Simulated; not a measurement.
SrGaSnH (P3m1) from a database of computed structures at its r2SCAN geometry, run at 3 levels of theory. Spin-unpolarised throughout; all numbers are computed.

The LDA input:
```yaml
crystal:
  lattice:
    - [4.4492801829, 0.0, 0.0]
    - [-2.2246400914, 3.8531896669, 0.0]
    - [0.0, 0.0, 5.1496252339]
  atoms:
    - { symbol: Sr, position: [0.0, 0.0, 1.0021002447] }
    - { symbol: Ga, position: [0.6666666667, 0.3333333333, 0.5996657617] }
    - { symbol: Sn, position: [0.3333333333, 0.6666666667, 0.4551265909] }
    - { symbol: H, position: [0.6666666667, 0.3333333333, 0.9324094027] }
kpoints:
  mp_grid: { grid: [6, 6, 6] }
  band_path:
    path:
      - [0.0, 0.0, 0.0]
      - [0.5, 0.0, 0.0]
      - [0.3333333333, 0.3333333333, 0.0]
      - [0.0, 0.0, 0.5]
      - [0.5, 0.0, 0.5]
      - [0.3333333333, 0.3333333333, 0.5]
      - [0.0, 0.432292, -0.161458]
    npoints: 1
hamiltonian:
  xc: lda
scf:
  occupations: { method: fixed }
  n_extra_bands: 5
output:
  forces: true
  stress: true
  eigenvalues: true
```

Main results, then, where recorded, the levels near the gap in eV from the Fermi energy (columns number the bands from 0), one row a point of the path (Γ, M, K, A, L, H, (0, 0.432, -0.161)):
```
Crystal: 4 atoms, lattice volume = 88.285 Å³
Symmetry: 6 space group operations
Space group: P3m1 (ITA 156)
```
```
Basis set: ecut = 420 eV, 1763 PW (Γ)
k-points: 34 of 216 (time reversal used)
SCF 1 converged in 7 iterations: F = -13048.504614 eV  dr2 = 4.95e-8
Free energy (F): -13048.504614 eV
Fermi energy:    8.368947 eV
--- Forces (eV/Å), atoms counted from 1 ---
  atom   1  Sr      0.00000      0.00000    -0.04633
  atom   2  Ga      0.00000      0.00000    -0.03263
  atom   3  Sn      0.00000      0.00000    -0.01336
  atom   4  H       0.00000      0.00000      0.09233
--- Stress (GPa, compression-positive) ---
       -3.137784       0.000000       0.000000
        0.000000      -3.137784       0.000000
        0.000000       0.000000      -2.740168
  P = ⅓ Tr σ = -3.0052 GPa (-30.052 kbar)
```
```tsv
band_14	band_15	band_16	band_17	band_18	band_19	band_20	band_21
-9.942	-4.894	-1.916	-0.615	-0.615	0.653	2.971	2.971
-8.022	-6.934	-3.385	-1.574	-1.039	0.462	1.342	2.373
-7.427	-7.194	-3.683	-2.986	-0.916	0.552	2.368	3.281
-9.412	-6.385	-0.250	0.000	0.000	0.372	1.380	1.380
-8.016	-6.500	-4.304	-1.910	-1.883	1.213	2.534	3.716
-7.260	-7.213	-4.162	-2.989	-1.564	1.503	3.538	3.541
-8.207	-6.674	-3.551	-1.599	-1.032	0.399	1.302	2.826
```

The LDA gap is direct at A: 0.37 eV. The lowest empty level at k = (0, 0.432, -0.161) lies only 27 meV higher, so the place of the conduction bottom isn't settled.

Question: Another run on the same cell gave
```
Basis set: ecut = 500 eV, 2257 PW (Γ)
k-points: 34 of 216 (time reversal used)
SCF 1 converged in 7 iterations: F = -13402.189939 eV  dr2 = 1.74e-8
Free energy (F): -13402.189939 eV
Fermi energy:    8.561561 eV
--- Forces (eV/Å), atoms counted from 1 ---
  atom   1  Sr      0.00000      0.00000      0.00267
  atom   2  Ga      0.00000      0.00000    -0.00355
  atom   3  Sn      0.00000      0.00000      0.00271
  atom   4  H       0.00000      0.00000    -0.00184
--- Stress (GPa, compression-positive) ---
        0.001745       0.000000       0.000000
        0.000000       0.001745       0.000000
        0.000000       0.000000       0.024564
  P = ⅓ Tr σ = 0.0094 GPa (0.094 kbar)
```
```tsv
band_14	band_15	band_16	band_17	band_18	band_19	band_20	band_21
-10.306	-5.135	-1.885	-0.581	-0.581	0.974	3.198	3.198
-8.313	-7.136	-3.613	-1.669	-1.043	0.760	1.688	2.851
-7.731	-7.376	-3.769	-3.225	-0.937	0.844	2.790	3.778
-9.768	-6.631	-0.350	0.000	0.000	0.911	1.648	1.648
-8.277	-6.719	-4.544	-1.955	-1.925	1.514	3.040	4.247
-7.540	-7.384	-4.408	-3.137	-1.626	2.050	4.019	4.092
-8.498	-6.875	-3.780	-1.685	-1.061	0.757	1.656	3.215
```
Which level of theory gave it?

Answer: It is r2SCAN, on 6×6×6; the blocks that differ from the first input, but for the band path:
```yaml
hamiltonian:
  xc: r2scan
```
The r2SCAN gap is indirect, 0.76 eV (A to k = (0, 0.432, -0.161)), below the direct gap of 0.91 eV at A. The mean stress is close to zero (0.01 GPa).

HSE06. Against the first input these blocks differ (the band path and keys that only write files left aside):
```yaml
kpoints:
  mp_grid: { grid: [6, 6, 4] }
hamiltonian:
  xc: hse06
```

```
Basis set: ecut = 420 eV, 1763 PW (Γ)
k-points: 24 of 144 (time reversal used)
SCF 1 stopped early in 4 iterations: F = -13369.117724 eV  dr2 = 4.32e-6
Exchange kernel: α = 0.2500, screened, ω = 0.2079 Å⁻¹, Wigner–Seitz truncation, v(0) = 1046.5214 eV·Å³, q-mesh 6×6×4
SCF 2 stopped early in 7 iterations: F = -13376.509939 eV  dr2 = 3.37e-7
hybrid outer 1: dexx = +1.296e-2 eV, tail = 3.60e-5 eV
SCF 3 converged in 5 iterations: F = -13376.509750 eV  dr2 = 2.04e-9
hybrid outer 2: dexx = +9.695e-7 eV, tail = 2.11e-8 eV, Δε = 2.16e-3 eV, ΔF = 4.50e-3 eV/Å
Free energy (F): -13376.509750 eV
Fermi energy:    8.447697 eV
--- Forces (eV/Å), atoms counted from 1 ---
  atom   1  Sr      0.00000      0.00000      0.00676
  atom   2  Ga      0.00000      0.00000    -0.08605
  atom   3  Sn      0.00000      0.00000      0.00874
  atom   4  H       0.00000      0.00000      0.07045
--- Stress (GPa, compression-positive) ---
        0.225260       0.000000       0.000000
        0.000000       0.225260       0.000000
        0.000000       0.000000       0.204147
  P = ⅓ Tr σ = 0.2182 GPa (2.182 kbar)
```
```tsv
band_14	band_15	band_16	band_17	band_18	band_19	band_20	band_21
-10.993	-5.519	-2.047	-0.605	-0.605	1.212	3.521	3.521
-8.845	-7.624	-3.868	-1.752	-1.099	0.906	1.886	2.953
-8.232	-7.853	-4.032	-3.438	-0.979	1.032	2.937	4.053
-10.377	-7.192	-0.426	0.000	0.000	1.204	1.928	1.928
-8.796	-7.156	-4.895	-2.128	-2.045	1.702	3.221	4.598
-8.008	-7.852	-4.751	-3.340	-1.805	2.092	4.438	4.447
-9.044	-7.341	-4.055	-1.767	-1.143	0.894	1.824	3.535
```

The HSE06 gap is indirect, 0.89 eV (A to k = (0, 0.432, -0.161)), below the direct gap of 1.20 eV at A. The mean stress, +0.2 GPa, is small, and the program warns that its thresholds are loose for a hybrid's stress.

Small level splittings and stresses of the hybrids carry the error of their coarser meshes.

Totals of different functionals can't be compared.

Spin-orbit coupling is left out.

Run times: 6 timed runs behind this (inputs of 4 atoms) took 5.4 s to 2.9 min of wall time each (median 17 s), on 2 threads of Arm Neoverse V1. Among them: LDA single point, 5.4 s; r2SCAN single point, 13 s; r2SCAN relaxation, 49 s; HSE06 single point, 2.9 min. Launch command: `dft run input.yaml --threads 2 --pin off --max-ram 2211MiB --backend cpu --events-out ev --progress --plain --runs-dir out`. Each time covers all that its run computed. The hosts were shared, so the times are rough. The program was a development build.
